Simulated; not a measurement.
A (001) slab of Ga2AsP (R3m (No. 160)), 8 planes, outer planes P (top) and Ga (bottom), with 8 atoms (Ga4As2P2) in a surface cell of A = 13.693 Å², as cut from the bulk:

```yaml
crystal:
  lattice:
    - [3.97633, 0.00000, 0.00000]
    - [-1.98816, 3.44360, 0.00000]
    - [0.00000, 0.00000, 25.60981]
  atoms:
    - { symbol: Ga, position: [0.33333, 0.66667, 0.29286] }
    - { symbol: As, position: [0.66667, 0.33333, 0.32669] }
    - { symbol: Ga, position: [0.66667, 0.33333, 0.42366] }
    - { symbol: P, position: [0.00000, 0.00000, 0.45341] }
    - { symbol: Ga, position: [0.00000, 0.00000, 0.54659] }
    - { symbol: As, position: [0.33333, 0.66667, 0.58042] }
    - { symbol: Ga, position: [0.33333, 0.66667, 0.67739] }
    - { symbol: P, position: [0.66667, 0.33333, 0.70714] }
```

Method: DFT PBE, scalar-relativistic, plane waves, PAW. Plane waves to 420 eV, a k mesh through Γ of 9×9×1 on the computed 8-atom cell and Gaussian smearing (0.05 eV); no spin polarisation. The cell repeats along c with a dipole correction in the vacuum.

Against the same 8 atoms in the bulk, the slab as cut lies 2.300 eV higher and the relaxed slab 2.203 eV higher.

Q: Work out the surface energy before and after relaxation.

A: The slab has two faces, so γ = (E_slab − N·E_bulk)/(2A), the mean of both. As cut: 2.300/(2 × 13.693) = 0.0840 eV/Å², and 1 eV/Å² = 16.02 J/m², so γ = 1.35 J/m². Relaxed: 2.203/(2 × 13.693) = 0.0804 eV/Å² = 1.29 J/m². Relaxation recovers 4 % of the cost of cutting.

Q: What is the ideal work of this cut, per area?

A: Griffith's ideal work is 2γ: 2.69 J/m² if the new faces stay rigid, 2.58 J/m² if they relax. Other cuts parallel to this plane can cost less. One thickness was run, 8 planes, so γ can still shift with it.

Wall times, where recorded: PBE single point (8 atoms), 46 s on one thread of Intel Xeon Platinum 8259CL (Skylake/Cascade Lake); PBE cell relaxation (4 atoms), 1.9 min on one thread of Arm Neoverse V1; PBE relaxation (8 atoms), 2.5 min on one thread of Intel Xeon Platinum 8259CL (Skylake/Cascade Lake). Launch command: `dft run input.yaml --threads 1 --pin off --max-ram 2560MiB --backend cpu --events-out ev --progress --plain --runs-dir out`. The times give a sense of scale, and aren't a controlled comparison. The hosts were shared, and the program was a development build.
